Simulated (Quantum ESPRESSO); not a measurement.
# Zr (P6_3/mmc) in Quantum ESPRESSO: a series of runs

Runs on Zr. Level: LDA. Tasks: single point, equation of state.

All numbers are computed with Quantum ESPRESSO 7.5; they aren't measurements. Logs are shortened: lines on timing, memory, paths and dates and some standing lists are left out, and cuts for length are marked.

## (1) Starting point

It takes space group P6_3/mmc (No. 194, hexagonal). The conventional cell has a = 3.232 Å, b = 3.232 Å, c = 5.147 Å, α = 90.00°, β = 90.00°, γ = 120.00°. Zr (site symmetry -6m2) is surrounded by 12 Zr at 3.18 to 3.23 Å.

## (2) Single point, LDA, 21.88 Å³/atom

File pw.in:

```
&CONTROL
  calculation = 'scf'
  prefix = 'pwscf'
  outdir = './tmp'
  pseudo_dir = './pseudo'
  tprnfor = .true.
  tstress = .true.
  disk_io = 'nowf'
/
&SYSTEM
  ibrav = 0
  nat = 2
  ntyp = 1
  ecutwfc = 70
  nbnd = 19
  occupations = 'smearing'
  smearing = 'fd'
  degauss = 0.00367493
/
&ELECTRONS
  conv_thr = 4d-10
  electron_maxstep = 120
  mixing_beta = 0.5
/
ATOMIC_SPECIES
Zr    91.2240 Zr.upf
CELL_PARAMETERS angstrom
   3.1660223034    0.0000000000    0.0000000000
  -1.5830111517    2.7418557436    0.0000000000
   0.0000000000    0.0000000000    5.0419297016
ATOMIC_POSITIONS crystal
Zr     0.6666666667    0.3333333333    0.7500000000
Zr     0.3333333333    0.6666666667    0.2500000000
K_POINTS automatic
9 9 5 0 0 0
```

Potentials or basis: PseudoDojo 0.4.1 SR LDA standard.

Launch:

```sh
$ OMP_NUM_THREADS=1 pw.x -in pw.in > pw.out
```

pw.out:

```text
This program is part of the open-source Quantum ESPRESSO suite
     for quantum simulation of materials; please cite
[... 9 lines left out ...]
     --------------------
     sticks:   dense  smooth     PW     G-vecs:    dense   smooth      PW
     Sum         685     685    199                23283    23283    3765

     Using Slab Decomposition

     bravais-lattice index     =            0
     lattice parameter (alat)  =       5.9829  a.u.
     unit-cell volume          =     295.3602 (a.u.)^3
     number of atoms/cell      =            2
     number of atomic types    =            1
     number of electrons       =        24.00
     number of Kohn-Sham states=           19
     kinetic-energy cutoff     =      70.0000  Ry
     charge density cutoff     =     280.0000  Ry
     scf convergence threshold =      4.0E-10
     mixing beta               =       0.5000
     number of iterations used =            8  plain     mixing
     Exchange-correlation= SLA  PW   NOGX NOGC
                           (   1   4   0   0   0   0   0)

     celldm(1)=   5.982915  celldm(2)=   0.000000  celldm(3)=   0.000000
     celldm(4)=   0.000000  celldm(5)=   0.000000  celldm(6)=   0.000000

     crystal axes: (cart. coord. in units of alat)
               a(1) = (   1.000000   0.000000   0.000000 )
               a(2) = (  -0.500000   0.866025   0.000000 )
               a(3) = (   0.000000   0.000000   1.592512 )

     reciprocal axes: (cart. coord. in units 2 pi/alat)
               b(1) = (  1.000000  0.577350 -0.000000 )
               b(2) = (  0.000000  1.154701  0.000000 )
               b(3) = (  0.000000 -0.000000  0.627939 )

     PseudoPot. # 1 for Zr read from file:
     Zr.upf
     Pseudo is Norm-conserving + core correction, Zval = 12.0
     Generated using ONCVPSP code by D. R. Hamann
     Using radial grid of 1584 points,  6 beta functions with:
                l(1) =   0
                l(2) =   0
                l(3) =   1
                l(4) =   1
                l(5) =   2
                l(6) =   2

     atomic species   valence    mass     pseudopotential
     Zr               12.00    91.22400     Zr( 1.00)

     24 Sym. Ops., with inversion, found (12 have fractional translation)

   Cartesian axes

     site n.     atom                  positions (alat units)
         1        Zr     tau(   1) = (   0.5000000   0.2886751   1.1943843  )
         2        Zr     tau(   2) = (  -0.0000000   0.5773503   0.3981281  )

     number of k points=    36  Fermi-Dirac smearing, width (Ry)=  0.0037
                       cart. coord. in units 2pi/alat
        k(    1) = (   0.0000000   0.0000000   0.0000000), wk =   0.0049383
        k(    2) = (   0.0000000   0.0000000   0.1255877), wk =   0.0098765
        k(    3) = (   0.0000000   0.0000000   0.2511754), wk =   0.0098765
        k(    4) = (   0.0000000   0.1283001   0.0000000), wk =   0.0296296
        k(    5) = (   0.0000000   0.1283001   0.1255877), wk =   0.0592593
        k(    6) = (   0.0000000   0.1283001   0.2511754), wk =   0.0592593
[... 28 lines left out ...]
        k(   35) = (   0.3333333   0.5773503   0.1255877), wk =   0.0197531
        k(   36) = (   0.3333333   0.5773503   0.2511754), wk =   0.0197531

     Dense  grid:    23283 G-vectors     FFT dimensions: (  32,  32,  54)

     Initial potential from superposition of free atoms

     starting charge      23.9960, renormalised to      24.0000
     Starting wfcs are   20 randomized atomic wfcs

     Self-consistent Calculation

     iteration #  1     ecut=    70.00 Ry     beta= 0.50
     Davidson diagonalization with overlap
     ethr =  1.00E-02,  avg # of iterations =  2.7

     Threshold (ethr) on eigenvalues was too large:
     Diagonalizing with lowered threshold

     Davidson diagonalization with overlap
     ethr =  9.40E-05,  avg # of iterations =  4.6

     total energy              =    -202.73337710 Ry
     estimated scf accuracy    <       0.03160361 Ry

     iteration #  2     ecut=    70.00 Ry     beta= 0.50
     Davidson diagonalization with overlap
     ethr =  1.32E-04,  avg # of iterations =  2.1

     total energy              =    -202.73583003 Ry
     estimated scf accuracy    <       0.00229079 Ry

     iteration #  3     ecut=    70.00 Ry     beta= 0.50
     Davidson diagonalization with overlap
     ethr =  9.54E-06,  avg # of iterations =  2.3

     total energy              =    -202.73613211 Ry
     estimated scf accuracy    <       0.00013879 Ry

     iteration #  4     ecut=    70.00 Ry     beta= 0.50
     Davidson diagonalization with overlap
     ethr =  5.78E-07,  avg # of iterations =  3.3

     total energy              =    -202.73615149 Ry
     estimated scf accuracy    <       0.00000242 Ry

     iteration #  5     ecut=    70.00 Ry     beta= 0.50
     Davidson diagonalization with overlap
     ethr =  1.01E-08,  avg # of iterations =  3.8

     total energy              =    -202.73615255 Ry
     estimated scf accuracy    <       0.00000055 Ry

     iteration #  6     ecut=    70.00 Ry     beta= 0.50
     Davidson diagonalization with overlap
     ethr =  2.31E-09,  avg # of iterations =  2.0

     total energy              =    -202.73615268 Ry
     estimated scf accuracy    <       0.00000007 Ry

     iteration #  7     ecut=    70.00 Ry     beta= 0.50
     Davidson diagonalization with overlap
     ethr =  2.74E-10,  avg # of iterations =  2.0

     End of self-consistent calculation

          k = 0.0000 0.0000 0.0000 (  2863 PWs)   bands (ev):

   -33.7183 -33.5159 -12.4150 -11.3513 -11.3513 -11.1788 -11.1788 -11.1756
     9.1331  11.6726  15.7211  15.7211  15.8966  16.3810  16.4748  16.4748
    17.0908  17.0908  19.5944

          k = 0.0000 0.0000 0.1256 (  2899 PWs)   bands (ev):

   -33.6994 -33.5356 -12.3047 -11.3351 -11.3351 -11.3033 -11.1954 -11.1954
     9.4875  11.6693  15.5718  15.5718  15.6333  15.7546  16.2220  16.2220
    17.6008  17.6008  19.6768

          k = 0.0000 0.0000 0.2512 (  2882 PWs)   bands (ev):

   -33.6494 -33.5869 -12.0088 -11.6271 -11.2922 -11.2922 -11.2389 -11.2389
    10.4009  11.3427  14.9710  15.0979  15.5246  15.5246  15.7809  15.7809
    18.5979  18.5979  19.4423

          k = 0.0000 0.1283 0.0000 (  2886 PWs)   bands (ev):

   -33.7002 -33.5085 -12.3693 -11.4533 -11.3845 -11.2838 -11.1956 -11.1919
     9.5010  12.0035  15.0397  15.5947  16.0672  16.1451  16.4481  16.7846
    16.7890  16.7998  19.8239

          k = 0.0000 0.1283 0.1256 (  2894 PWs)   bands (ev):

   -33.6823 -33.5272 -12.2704 -11.4328 -11.3836 -11.3663 -11.2293 -11.2106
     9.8366  12.0170  14.9456  15.0892  15.6900  15.8421  16.2957  16.5018
    17.4314  17.5147  19.8227

          k = 0.0000 0.1283 0.2512 (  2901 PWs)   bands (ev):

   -33.6349 -33.5757 -12.0060 -11.6679 -11.3700 -11.3186 -11.2950 -11.2591
    10.7166  11.6784  14.4429  14.8560  15.3471  15.7845  15.8376  16.0553
    18.4838  18.5988  19.4270

          k = 0.0000 0.2566 0.0000 (  2916 PWs)   bands (ev):

   -33.6526 -33.4912 -12.2428 -11.7104 -11.5370 -11.4636 -11.2565 -11.2288
    10.4619  12.6434  14.2609  14.3538  15.6310  16.1939  16.3554  17.0617
    17.2734  17.7202  20.2035

          k = 0.0000 0.2566 0.1256 (  2910 PWs)   bands (ev):

   -33.6375 -33.5069 -12.1881 -11.6762 -11.6063 -11.4416 -11.2816 -11.2517
    10.7153  12.7246  13.8722  14.4687  15.3513  16.1583  16.1784  17.2133
    17.6915  17.7587  20.0431

          k = 0.0000 0.2566 0.2512 (  2918 PWs)   bands (ev):

   -33.5975 -33.5476 -12.0367 -11.8300 -11.5187 -11.3837 -11.3758 -11.3111
    11.4104  12.3208  13.8097  14.4301  15.0779  15.6700  16.3500  16.7800
    18.4619  18.7573  19.4134

          k = 0.0000 0.3849 0.0000 (  2910 PWs)   bands (ev):

   -33.5932 -33.4763 -12.0682 -11.9993 -11.8062 -11.5481 -11.3557 -11.2743
    11.5490  12.5654  13.1989  14.4060  15.6804  15.8040  15.9735  18.5380
    18.5928  19.0370  20.4545

          k = 0.0000 0.3849 0.1256 (  2923 PWs)   bands (ev):

   -33.5821 -33.4875 -12.1624 -11.9208 -11.7901 -11.5226 -11.3526 -11.3012
    11.5482  12.6426  13.3006  14.2831  15.4814  15.9216  16.2330  18.4652
    18.6768  18.8203  20.2118

          k = 0.0000 0.3849 0.2512 (  2927 PWs)   bands (ev):

   -33.5531 -33.5169 -12.1679 -12.0640 -11.5762 -11.4553 -11.4121 -11.3707
    11.7666  12.3047  13.6253  14.1745  15.5392  16.0060  16.6009  17.5708
    19.1454  19.2092  19.6878
[... 99 lines left out ...]
   -33.5552 -33.4815 -12.1048 -12.0046 -11.7295 -11.6672 -11.4585 -11.3619
    12.3580  12.8414  13.5447  13.8253  15.1474  15.5996  15.9174  18.0550
    19.2117  19.8635  20.8652

          k = 0.2222 0.3849 0.2512 (  2917 PWs)   bands (ev):

   -33.5325 -33.5043 -12.1533 -12.0953 -11.6606 -11.6118 -11.4433 -11.3532
    12.4064  12.6083  13.9738  14.3178  14.8923  15.0165  16.2762  17.2864
    19.3741  20.4671  20.8366

          k = 0.2222 0.5132 0.0000 (  2927 PWs)   bands (ev):

   -33.5225 -33.4766 -12.0884 -11.9149 -11.8150 -11.7565 -11.5369 -11.5266
    12.6233  13.0499  13.1303  14.0101  15.0104  15.5411  16.5218  19.0030
    19.9794  20.0372  21.7040

          k = 0.2222 0.5132 0.1256 (  2929 PWs)   bands (ev):

   -33.5181 -33.4809 -12.1359 -12.0265 -11.8330 -11.6429 -11.5589 -11.4317
    12.4851  13.2544  13.2996  13.8777  15.0152  15.4164  16.5308  18.7889
    19.2252  20.3122  21.8485

          k = 0.2222 0.5132 0.2512 (  2929 PWs)   bands (ev):

   -33.5065 -33.4923 -12.1918 -12.1484 -11.7889 -11.6888 -11.4293 -11.3665
    12.5149  12.8763  13.7779  14.3105  14.6707  15.2310  16.7434  17.4637
    19.5221  20.2121  22.1398

          k = 0.3333 0.5774 0.0000 (  2940 PWs)   bands (ev):

   -33.4930 -33.4930 -12.0478 -11.8578 -11.8578 -11.6692 -11.6692 -11.6492
    12.5533  13.5203  13.5203  13.7484  15.1477  15.1477  16.7923  19.4911
    19.4912  19.9100  21.6869

          k = 0.3333 0.5774 0.1256 (  2943 PWs)   bands (ev):

   -33.4930 -33.4930 -12.0112 -11.9970 -11.9970 -11.6888 -11.5232 -11.5232
    12.7806  13.4526  13.4526  13.7641  15.0520  15.0520  16.7284  18.8278
    19.5871  19.5871  22.0555

          k = 0.3333 0.5774 0.2512 (  2937 PWs)   bands (ev):

   -33.4929 -33.4929 -12.1189 -12.1189 -11.9139 -11.7909 -11.3904 -11.3904
    13.3064  13.3270  13.3270  13.6951  14.9550  14.9550  16.7637  17.4285
    19.5837  19.5837  23.1675

     the Fermi energy is    14.8940 ev

!    total energy              =    -202.73615269 Ry
     estimated scf accuracy    <          1.4E-10 Ry
     smearing contrib. (-TS)   =      -0.00129539 Ry
     internal energy E=F+TS    =    -202.73485730 Ry

     The total energy is F=E-TS. E is the sum of the following terms:
     one-electron contribution =     -31.57867168 Ry
     hartree contribution      =      26.19233775 Ry
     xc contribution           =     -39.99902726 Ry
     ewald contribution        =    -157.34949610 Ry

     convergence has been achieved in   7 iterations

     Forces acting on atoms (cartesian axes, Ry/au):

     atom    1 type  1   force =     0.00000000    0.00000000    0.00000000
     atom    2 type  1   force =     0.00000000    0.00000000    0.00000000

     Total force =     0.000000     Total SCF correction =     0.000000

     Computing stress (Cartesian axis) and pressure

          total   stress  (Ry/bohr**3)                   (kbar)     P=       -1.40
  -0.00004342  -0.00000000  -0.00000000           -6.39       -0.00       -0.00
  -0.00000000  -0.00004342  -0.00000000           -0.00       -6.39       -0.00
  -0.00000000  -0.00000000   0.00005827           -0.00       -0.00        8.57

=------------------------------------------------------------------------------=
   JOB DONE.
=------------------------------------------------------------------------------=
```

Run time: 16 s. Hardware: 1 thread of Arm Neoverse V2, shared host; peak memory 0.08 GiB.

Results:

- Free energy: -2758.3659 eV
- Pressure: -0.1 GPa
- Band gap on the k mesh: none (metal or under the smearing width)

## (3) Single point, LDA, 22.35 Å³/atom

pw.in, as its differences from that of step 2:

```diff
@@ -27,5 +27,5 @@
 CELL_PARAMETERS angstrom
-   3.1660223034    0.0000000000    0.0000000000
-  -1.5830111517    2.7418557436    0.0000000000
-   0.0000000000    0.0000000000    5.0419297016
+   3.1883189697    0.0000000000    0.0000000000
+  -1.5941594848    2.7611652231    0.0000000000
+   0.0000000000    0.0000000000    5.0774374186
 ATOMIC_POSITIONS crystal
```

Potentials or basis: PseudoDojo 0.4.1 SR LDA standard.

Launch:

```sh
$ OMP_NUM_THREADS=1 pw.x -in pw.in > pw.out
```

Run time: 23 s. Hardware: 1 thread of Arm Neoverse V2, shared host; peak memory 0.08 GiB.

Results (log left out):

| Quantity | Value |
| --- | --- |
| Free energy | -2758.3588 eV |
| Pressure | -2.3 GPa |
| Band gap on the k mesh | none (metal or under the smearing width) |

## (4) Single point, LDA, 22.82 Å³/atom

pw.in, as its differences from that of step 3:

```diff
@@ -27,5 +27,5 @@
 CELL_PARAMETERS angstrom
-   3.1883189697    0.0000000000    0.0000000000
-  -1.5941594848    2.7611652231    0.0000000000
-   0.0000000000    0.0000000000    5.0774374186
+   3.2103080712    0.0000000000    0.0000000000
+  -1.6051540356    2.7802083436    0.0000000000
+   0.0000000000    0.0000000000    5.1124553350
 ATOMIC_POSITIONS crystal
```

Launch:

```sh
$ OMP_NUM_THREADS=1 pw.x -in pw.in > pw.out
```

Wall time 27 s (1 thread of Arm Neoverse V2, shared host); peak memory 0.08 GiB.

Results (log left out):

```
Free energy            : -2758.3400 eV
Pressure               : -4.2 GPa
Band gap on the k mesh : none (metal or under the smearing width)
```

## (5) Single point, LDA, 23.28 Å³/atom

pw.in, as its differences from that of step 4:

```diff
@@ -27,5 +27,5 @@
 CELL_PARAMETERS angstrom
-   3.2103080712    0.0000000000    0.0000000000
-  -1.6051540356    2.7802083436    0.0000000000
-   0.0000000000    0.0000000000    5.1124553350
+   3.2320000000    0.0000000000    0.0000000000
+  -1.6160000000    2.7989941050    0.0000000000
+   0.0000000000    0.0000000000    5.1470000000
 ATOMIC_POSITIONS crystal
```

Launch:

```sh
$ OMP_NUM_THREADS=1 pw.x -in pw.in > pw.out
```

It took 24 s on 1 thread of Arm Neoverse V2, shared host; peak memory 0.08 GiB.

The run converged. Its results:

```yaml
Free_energy: -2758.3104 eV
Pressure: -6.0 GPa
Band_gap_on_the_k_mesh: none (metal or under the smearing width)
```

## (6) Single point, LDA, 23.75 Å³/atom

pw.in, as its differences from that of step 5:

```diff
@@ -27,5 +27,5 @@
 CELL_PARAMETERS angstrom
-   3.2320000000    0.0000000000    0.0000000000
-  -1.6160000000    2.7989941050    0.0000000000
-   0.0000000000    0.0000000000    5.1470000000
+   3.2534045973    0.0000000000    0.0000000000
+  -1.6267022986    2.8175310300    0.0000000000
+   0.0000000000    0.0000000000    5.1810870861
 ATOMIC_POSITIONS crystal
```

Potentials or basis: PseudoDojo 0.4.1 SR LDA standard.

Launch:

```sh
$ OMP_NUM_THREADS=1 pw.x -in pw.in > pw.out
```

It took 24 s on 1 thread of Arm Neoverse V2, shared host; peak memory 0.08 GiB.

The run converged. Its results:

```yaml
Free_energy: -2758.2709 eV
Pressure: -7.6 GPa
Band_gap_on_the_k_mesh: none (metal or under the smearing width)
```

## (7) Single point, LDA, 24.21 Å³/atom

pw.in, as its differences from that of step 6:

```diff
@@ -27,5 +27,5 @@
 CELL_PARAMETERS angstrom
-   3.2534045973    0.0000000000    0.0000000000
-  -1.6267022986    2.8175310300    0.0000000000
-   0.0000000000    0.0000000000    5.1810870861
+   3.2745311931    0.0000000000    0.0000000000
+  -1.6372655966    2.8358271987    0.0000000000
+   0.0000000000    0.0000000000    5.2147314515
 ATOMIC_POSITIONS crystal
```

Launch:

```sh
$ OMP_NUM_THREADS=1 pw.x -in pw.in > pw.out
```

Run time: 27 s. Hardware: 1 thread of Arm Neoverse V2, shared host; peak memory 0.08 GiB.

Results (log left out):

```yaml
Free_energy: -2758.2224 eV
Pressure: -9.1 GPa
Band_gap_on_the_k_mesh: none (metal or under the smearing width)
```

## (8) Single point, LDA, 24.68 Å³/atom

pw.in, as its differences from that of step 7:

```diff
@@ -27,5 +27,5 @@
 CELL_PARAMETERS angstrom
-   3.2745311931    0.0000000000    0.0000000000
-  -1.6372655966    2.8358271987    0.0000000000
-   0.0000000000    0.0000000000    5.2147314515
+   3.2953886421    0.0000000000    0.0000000000
+  -1.6476943210    2.8538902793    0.0000000000
+   0.0000000000    0.0000000000    5.2479471970
 ATOMIC_POSITIONS crystal
```

Launch:

```sh
$ OMP_NUM_THREADS=1 pw.x -in pw.in > pw.out
```

Run time: 24 s. Hardware: 1 thread of Arm Neoverse V2, shared host; peak memory 0.08 GiB.

Results (log left out):

- Free energy: -2758.1658 eV
- Pressure: -10.4 GPa
- Band gap on the k mesh: none (metal or under the smearing width)

## (9) Equation of state, LDA

Potentials or basis: PseudoDojo 0.4.1 SR LDA standard.

This step only gathers the single runs of the series.

Results:

| Item | Value |
| --- | --- |
| Equilibrium volume | 21.86 Å³/atom (rough: see the caveat) |
| Bulk modulus at fixed shape and positions | 105 GPa (rough) |

Energy against volume, from the lowest point:
```
volume (Å³/atom)  energy (meV/atom)
          21.884               0.00
          22.350               3.52
          22.815              12.95
          23.281              27.76
          23.746              47.49
          24.212              71.72
          24.678             100.04
```

Caveat: the minimum lies near or beyond the end of the volumes run; the cell was scaled at fixed shape and fractional positions, which overstates the stiffness of a crystal with free parameters, most of all of layers and chains.
